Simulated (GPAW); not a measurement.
## CaC2 and the effect of the functional

```cif
data_structure
_symmetry_space_group_name_H-M 'I4/mmm'
_symmetry_Int_Tables_number 139
_cell_length_a 3.8686
_cell_length_b 3.8686
_cell_length_c 6.4042
_cell_angle_alpha 90.000
_cell_angle_beta 90.000
_cell_angle_gamma 90.000
_cell_volume 95.85
loop_
_atom_site_label
_atom_site_type_symbol
_atom_site_symmetry_multiplicity
_atom_site_Wyckoff_symbol
_atom_site_fract_x
_atom_site_fract_y
_atom_site_fract_z
_atom_site_occupancy
Ca1 Ca 2 a 0.00000 0.00000 0.00000 1
C1 C 4 e 0.00000 0.00000 0.40211 1
```

The cell comes from a database or a generator and needn't be the stable form of this composition.

Kept alike: task band structure; k mesh 6 × 6 × 6; occupations fermi-dirac, width 0.05 eV; no spin polarisation. Program: GPAW, potentials by row: the program's PAW data sets (release 1.2.1) made for this functional (LDA); PAW data sets generated for this functional (PBEsol); GPAW PAW data sets (gpaw-data 1.2.1) (r2SCAN), cutoff 800 eV. The mesh is that of the run's cell of 3 atoms. No spin-orbit coupling.

```csv
functional,band gap (eV),pressure (GPa)
LDA,1.186,-4.29
PBEsol,1.220,-1.23
r2SCAN,1.660,-0.26
```

Pressure is positive in compression; the values hold the error of the finite cutoff, so their zero can differ a little from the energy's minimum. Gaps are the smaller of the mesh's and the band path's.

**Question.** What does the functional change here?

**Answer.** The band gap runs from 1.186 (LDA) to 1.660 eV (r2SCAN). The pressure runs from -4.29 (LDA) to -0.26 GPa (r2SCAN).

Wall times with 3 atoms in the input: LDA band structure, 91 s on one thread of Arm Neoverse V2; PBEsol band structure, 94 s on one thread of Arm Neoverse V2; r2SCAN band structure, 3.2 min on one thread of Intel Xeon 6975P-C (Granite Rapids). This isn't a like-for-like benchmark. The hosts were shared with other jobs, which can slow a run.
